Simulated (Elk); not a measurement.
## Turning relativity up and down in NbIr

```
Nb Ir
1.0
     2.85035    0.00000    0.00000
     0.00000    2.85035    0.00000
     0.00000    0.00000    3.86100
Nb Ir
1 1
Direct
  0.50000 0.50000 0.50000
  0.00000 0.00000 0.00000
```

The cell is entry 1538113 of the Crystallography Open Database, unrelaxed.

Level of theory: DFT with PBEsol, with spin–orbit coupling, in Elk 11.2.3 (with local patches); a Γ-centred 11×11×8 k mesh, Fermi–Dirac smearing of 0.054 eV, R·Kmax = 7.5, lmax = 8, sphere radii Nb 2.37, Ir 2.55 bohr, no spin polarisation. all-electron APW+lo with Dirac cores.

Elk adds spin–orbit coupling in a second variation, which leaves splittings of heavy p states low (gaps of thallium halides came out 0.2 eV above those of Dirac's equation). Elk's basis wasn't converged run by run.

The speed of light is multiplied by the factor in the first column at a fixed cell: 100 is the non-relativistic limit, and factors under 1 make relativity stronger than in nature. Core levels are depths below the Fermi level (valence top where gapped).

| c/c0 | Ir 5s (eV) | Ir 4p splitting (eV) | sphere electrons − Z, Ir |
| --- | --- | --- | --- |
| 0.75 | 118.3 | 191.93 | -1.232 |
| 1 | ? | 84.35 | -1.229 |
| 1.15 | 86.1 | 59.68 | -1.218 |

Problem. Fill in "Ir 5s (eV)" for the row "1".

Solution. 92.1.

Problem. How does the Ir 4p splitting scale with c?

Solution. From c/c0 = 0.75 to 1.15 it falls from 191.93 to 59.68 eV, a power of c^-2.73. First-order theory gives c^−2; the excess comes from higher orders in (Z/c)², which pull the p1/2 state in.

Run times: 3 timed runs behind this (inputs of 2 atoms) needed 14 min of wall time each, on one thread of Intel Xeon Platinum 8259CL (Skylake/Cascade Lake). Launch command: `OMP_NUM_THREADS=1 elk`. The hosts were shared, so the times are rough.
